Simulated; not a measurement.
**AlN: levels at named points**

Aim: the gap, band edges and levels at named points of AlN.

Method: DFT PBEsol, scalar-relativistic, plane waves, PAW.

That is the level of the relaxation; later steps name their own.

**Measured values to compare with.**

“Self-assembly of well-separated AlN nanowires directly on sputtered metallic TiN films”, 2019, arxiv:1910.07391 quotes, for a bulk crystal of AlN: band gap 6.034 eV (an exciton energy, a little under the gap) at 10 K; lattice constant c 4.9808 Å.

From a printed reference work, monograph, for a bulk crystal of AlN: lattice constant a 3.11197 ± 0.00002 Å.

The results are compared with them further down.

## (1) The starting structure

The structure is hexagonal, space group P6_3mc (No. 186). Conventional cell: a = 3.097 Å, b = 3.097 Å, c = 5.032 Å, α = 90.00°, β = 90.00°, γ = 120.00°. Al (site symmetry 3m) has 4 N at 1.89 to 1.90 Å as nearest neighbours. N (site symmetry 3m) has 4 Al at 1.89 to 1.90 Å as nearest neighbours.

As a file:

```xyz
4
Lattice="3.0973 0.0000 0.0000 -1.5486 2.6823 0.0000 0.0000 0.0000 5.0316" Properties=species:S:1:pos:R:3 pbc="T T T"
Al    0.0000    1.7882    0.0000
Al    1.5486    0.8941    2.5158
N     0.0000    1.7882    1.8869
N     1.5486    0.8941    4.4027
```

## (2) Quick check of gap, pressure and forces

input.yaml

```yaml
crystal:
  lattice:
    - [3.09729449, 0.0, 0.0]
    - [-1.54864725, 2.68233571, 0.0]
    - [0.0, 0.0, 5.03164256]
  atoms:
    - { symbol: Al, position: [0.33333333, 0.66666667, 0.0] }
    - { symbol: Al, position: [0.66666667, 0.33333333, 0.5] }
    - { symbol: "N", position: [0.33333333, 0.66666667, 0.375] }
    - { symbol: "N", position: [0.66666667, 0.33333333, 0.875] }
basis:
  ecutwfc: 420
kpoints:
  mp_grid: { grid: [6, 6, 4] }
hamiltonian:
  xc: pbesol
scf:
  occupations: { method: gaussian, width: 0.1 }
output:
  forces: true
  stress: true
  eigenvalues: true
```

On the command line:

```bash
$ dft run input.yaml --threads 2 --pin off --max-ram 5120MiB --backend cpu --events-out ev --progress --plain --runs-dir out
```

The program printed (excerpt; [...] marks lines left out):

```text
Warning: RAYON_NUM_THREADS=2 ignored (pool sized by the plan → 2); use --threads N
[...]
Pseudopotentials: kind: paw
Pseudopotential: Al, paw, valence charge 3, recommended cutoff 420 eV (normal), Al.paw
Pseudopotential: N, paw, valence charge 5, recommended cutoff 420 eV (normal), N.paw
Functional definition: PBEsol
[...]
Crystal: 4 atoms, lattice volume = 41.803 Å³
Basis set: ecut = 420 eV, 785 PW (Γ), exchange–correlation on 48×48×72 points (8 copies of the dense FFT grid, shifted against one another)
Bands: 12, of which v1, the nominal top of the filled ones, is band 8 counted from 1 (7 counted from 0)
Symmetry: 12 space group operations
Space group: P63mc (ITA 186), of the structure as read, at distance tolerance 3.5e-5 Å
[...]
SCF converged after 6 iterations
Free energy (F): -1811.903744 eV
[...]
E sigma→0 (E₀):  -1811.903744 eV
Fermi energy:    9.014619 eV
[...]
--- Forces (eV/Å), atoms counted from 1 ---
  atom   1  Al     0.00000000     0.00000000    -0.28437907
  atom   2  Al     0.00000000     0.00000000    -0.28437907
  atom   3  N     -0.00000000    -0.00000000     0.28437673
  atom   4  N     -0.00000000     0.00000000     0.28437673
[...]
--- Stress (GPa, compression-positive) ---
        0.841433       0.000000       0.000000
        0.000000       0.841433       0.000000
        0.000000      -0.000000      -0.466631
  P = ⅓ Tr σ = 0.4054 GPa (4.054 kbar)
--- Band table (eV; the first three rows and the last of 21) ---
  k-point 0: bands = ["-8.1042", "-5.9834", "0.9208", "6.2844", "6.2844", "6.8906", "6.8970", "6.8970", "11.1305", "13.7196", "17.3868", "18.2274"]
[...]
```

It took 0.66 s on 2 threads of Intel Xeon Platinum 8488C (Sapphire Rapids), shared host; peak memory 0.3 GiB.

Read-out: pressure 0.4 GPa, largest force 0.28 eV/Å, gap on this mesh 4.23 eV. By this gap the next run takes a mesh of 9×9×6 and a smearing of 0.02 eV.

(Part 1 of 3 ends here.)
